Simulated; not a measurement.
Runs of the program on Pb. It takes space group Fm-3m (No. 225, cubic). Conventional cell: a = 4.950 Å, b = 4.950 Å, c = 4.950 Å, α = 90.00°, β = 90.00°, γ = 90.00°. Pb (site symmetry m-3m) is surrounded by 12 Pb at 3.50 Å.

```tsv
task	level	potentials or basis	spin	cell	k mesh	cutoff (eV)	pressure (GPa)	relaxed volume (Å³/atom)
band structure	LDA	all-electron LAPW, relativistic spinors	SOC, no magnetisation	as given	7 × 7 × 7	154	(a)	-
band structure	PBEsol	all-electron LAPW, relativistic spinors	SOC, no magnetisation	as given	7 × 7 × 7	154	-0.1	-
relaxation of cell and atoms	revPBE	all-electron LAPW, scalar-relativistic	off	relaxed	9 × 9 × 9	-	0.0	32.76
relaxation of cell and atoms	PBEsol+D3(BJ)	all-electron LAPW, scalar-relativistic	off	relaxed	9 × 9 × 9	-	0.0	28.50
elastic constants	PBEsol	all-electron LAPW, scalar-relativistic	off	as given	7 × 7 × 7	167	0.0	-
relaxation of cell and atoms	RPBE	all-electron LAPW, scalar-relativistic	off	relaxed	9 × 9 × 9	-	0.0	33.13
relaxation of cell and atoms	PBEsol+D4	all-electron LAPW, scalar-relativistic	off	relaxed	9 × 9 × 9	-	0.0	29.16
relaxation of cell and atoms	RPBE+D3(BJ)	all-electron LAPW, scalar-relativistic	off	relaxed	9 × 9 × 9	-	0.0	(c)
relaxation of cell and atoms	PBEsol	all-electron LAPW, scalar-relativistic	off	relaxed	9 × 9 × 9	-	0.0	(b)
```

Alike in all rows: smearing fermi-dirac 0.05 eV; basis error allowed 0.001 eV/atom.

Estimate the missing entries.

(a) -1.7; (b) 29.94; (c) 22.91.

Caveats: the k mesh is thin for a metal, which can move the energy by tens of meV per atom (some runs); a metal's response needs a denser mesh (some runs); elastic constants of metals need much finer meshes, so these are rough (some runs); the volume moved by over 15 % (some runs); the volume moved by -24 % from the deposited cell, more than functionals usually miss (some runs).

Runs at the PBE level aren't shown here.

Cost: 9 timed runs behind this needed 7.5 to 37 s of wall time each (median 11 s), on one thread of Arm Neoverse V1 or Intel Xeon Platinum 8375C (Ice Lake). Among them: revPBE cell relaxation, 7.5 s; PBEsol cell relaxation, 8.8 s; RPBE cell relaxation, 9.1 s; RPBE+D3(BJ) cell relaxation, 15 s; PBEsol elastic-constant run, 18 s; LDA band structure with spin-orbit coupling, 37 s. Launch command: `dft run input.yaml --threads 1 --pin off --max-ram 3072MiB --backend cpu --events-out ev --progress --plain --runs-dir out`. Each time covers all that its run computed. The hosts were shared, and the program was a development build.
